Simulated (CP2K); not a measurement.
**HfSeS: band structure with PBEsol**

The system is HfSeS.

```
Hf Se S
1.0
     3.70204    0.00000    0.00000
    -1.85102    3.20606    0.00000
     0.00000    0.00000    6.28316
Hf Se S
1 1 1
Direct
  0.00000 0.00000 0.98812
  0.33333 0.66667 0.24248
  0.66667 0.33333 0.76939
```

The cell comes from a database or a generator and needn't be the stable form of this composition.

- Program: CP2K 2026.2
- Task: band structure
- Functional: PBEsol
- Potentials or basis: POTENTIAL_UZH Hf GTH-PBE-q12, Se GTH-PBE-q6, S GTH-PBE-q6; TZVP-MOLOPT-PBE-GTH basis
- Density cutoff: 6123 eV
- k mesh: 8 × 8 × 5
- Occupations: fermi-dirac, width 0.0259 eV
- Spin: no spin polarisation
- SCF solver: diagonalisation with k points
- Quickstep method: GPW
- EPS_DEFAULT: 1.0E-9
- EPS_SCF: 1.0E-6
- MAX_SCF: 100
- SCF_GUESS: ATOMIC
- k points reduced by the point group: yes
- Mesh centred on Gamma: yes
- CHOLESKY: OFF
- EPS_EIGVAL: 1.0E-7
- MIXING METHOD: BROYDEN_MIXING
- MIXING ALPHA: 0.4
- NBUFFER: 8
- NGRIDS: 4
- Basis sets: Hf TZVP-MOLOPT-PBE-GTH-q12, Se TZVP-MOLOPT-PBE-GTH-q6, S TZVP-MOLOPT-PBE-GTH-q6
- Potentials: Hf GTH-PBE-q12 of POTENTIAL_UZH, Se GTH-PBE-q6 of POTENTIAL_UZH, S GTH-PBE-q6 of POTENTIAL_UZH
- ADDED_MOS: [15]
- Points a segment of the path (NPOINTS): 10
- Bands added on the path: 2
- REL_CUTOFF (Ry): 60 Ry
- MIXING BETA (1/bohr): 1.5 1/bohr
- CUTOFF of the grids: 450 Ry

```yaml
Pressure: -1.1 GPa
Largest_force: 0.170 eV/Å
Band_gap_on_the_k_mesh: 0.77 eV, indirect (least direct gap 1.63 eV)
Band_gap_along_the_path: 0.75 eV, indirect (least direct gap 1.63 eV)
Mulliken_charges: Hf +0.33; Se +0.07; S -0.41 e
```

Forces on the atoms (eV/Å):
```
Hf   0.000  0.000 -0.153
Se   0.000  0.000  0.170
S    0.000  0.000 -0.017
```

Stress tensor (GPa, compression positive):
```
-1.66  0.00  0.00
 0.00 -1.66  0.00
 0.00  0.00  0.00
```

Levels at the corners of the path, in eV from the valence-band top:
```csv
point,band 9,band 10,band 11,band 12,band 13,band 14,band 15,band 16
Γ,-2.95,-0.34,0.00,0.00,1.63,1.63,2.20,4.53
M,-2.72,-2.69,-1.98,-1.26,0.89,3.57,3.59,5.57
K,-3.53,-2.42,-2.13,-1.96,2.24,3.06,3.51,5.07
Γ,-2.95,-0.34,0.00,0.00,1.63,1.63,2.20,4.53
A,-2.93,-1.91,-0.08,-0.08,1.60,1.60,2.43,5.53
L,-2.80,-2.54,-1.20,-1.12,0.75,3.56,3.61,5.39
H,-3.75,-2.34,-2.03,-1.95,2.36,2.86,3.06,5.58
A,-2.93,-1.91,-0.08,-0.08,1.60,1.60,2.43,5.53
L,-2.80,-2.54,-1.20,-1.12,0.75,3.56,3.61,5.39
M,-2.72,-2.69,-1.98,-1.26,0.89,3.57,3.59,5.57
K,-3.53,-2.42,-2.13,-1.96,2.24,3.06,3.51,5.07
H,-3.75,-2.34,-2.03,-1.95,2.36,2.86,3.06,5.58
```

It took 42 s on 1 thread of Intel(R) Xeon(R) Platinum 8259CL CPU @ 2.50GHz (Skylake/Cascade Lake), on a shared host, peak memory 0.39 GiB.

Caveat: Mulliken charges move with the basis; the potentials were made for another functional, which shifts forces and pressure; spin-orbit coupling is left out, which moves the levels of the heavy elements; this functional lacks dispersion, which binds the layers, so the pressure and a relaxed spacing across them are unreliable; the basis of atomic orbitals isn't converged, which shifts pressures, moduli and gaps. A hybrid or GW would open this gap; PBEsol tends to underestimate it.
